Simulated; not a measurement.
## Run on Pb2Au

System: Pb₂Au (parent space group No. 140, strained and rattled), 6 atoms in the cell.

Input (lattice in Å, positions in fractions of it)
```yaml
crystal:
  lattice:
    - [-0.068648, -0.073676, 5.623192]
    - [-3.678458, 3.612818, 2.80834]
    - [-3.691992, -3.700029, 2.903761]
  atoms:
    - { symbol: Pb, position: [0.221379, 0.259653, 0.934254] }
    - { symbol: Pb, position: [0.418001, 0.572845, 0.239715] }
    - { symbol: Pb, position: [0.91312, 0.257169, 0.571631] }
    - { symbol: Pb, position: [0.731308, 0.937856, 0.245413] }
    - { symbol: Au, position: [0.316248, 0.759387, 0.754714] }
    - { symbol: Au, position: [0.780338, 0.769161, 0.766474] }
kpoints:
  mp_grid: { grid: [3, 2, 2] }
hamiltonian:
  xc: pbe
  pseudopotentials: { kind: paw, source: dft }
scf:
  occupations: { method: fermi_dirac, width: 0.15 }
output:
  forces: true
  stress: true
```

Computed with an electronic-structure code, PBE, plane waves, PAW datasets (earlier set, tuned by hand).

What the run gave

| Quantity | Value |
| --- | --- |
| Plane-wave cutoff used | 617 eV |
| Pressure | 5.65 GPa |
| Largest force | 1.389 eV/Å on Au6 |
| Smearing term TS | 26.3 meV/atom |
| Valence electrons | 126 |
| Irreducible k-points | 8 |

```json
{"atom": "Pb1", "Fx (eV/Å)": "-0.006", "Fy (eV/Å)": "0.335", "Fz (eV/Å)": "0.007"}
{"atom": "Pb2", "Fx (eV/Å)": "-0.615", "Fy (eV/Å)": "-0.380", "Fz (eV/Å)": "-0.146"}
{"atom": "Pb3", "Fx (eV/Å)": "-0.085", "Fy (eV/Å)": "-0.115", "Fz (eV/Å)": "-0.095"}
{"atom": "Pb4", "Fx (eV/Å)": "0.071", "Fy (eV/Å)": "-0.199", "Fz (eV/Å)": "-0.048"}
{"atom": "Au5", "Fx (eV/Å)": "0.310", "Fy (eV/Å)": "-0.129", "Fz (eV/Å)": "-0.977"}
{"atom": "Au6", "Fx (eV/Å)": "0.325", "Fy (eV/Å)": "0.488", "Fz (eV/Å)": "1.260"}
```

Stress tensor in GPa, compression positive:
```
 5.28 -0.51  0.90
-0.51  4.87  0.32
 0.90  0.32  6.81
```

The stress includes the program's correction for the finite plane-wave basis.

The k-mesh is coarse, so these values belong to this mesh and can lie far from the converged ones. Spin–orbit coupling is left out, which matters for 6p elements such as Tl, Pb and Bi.
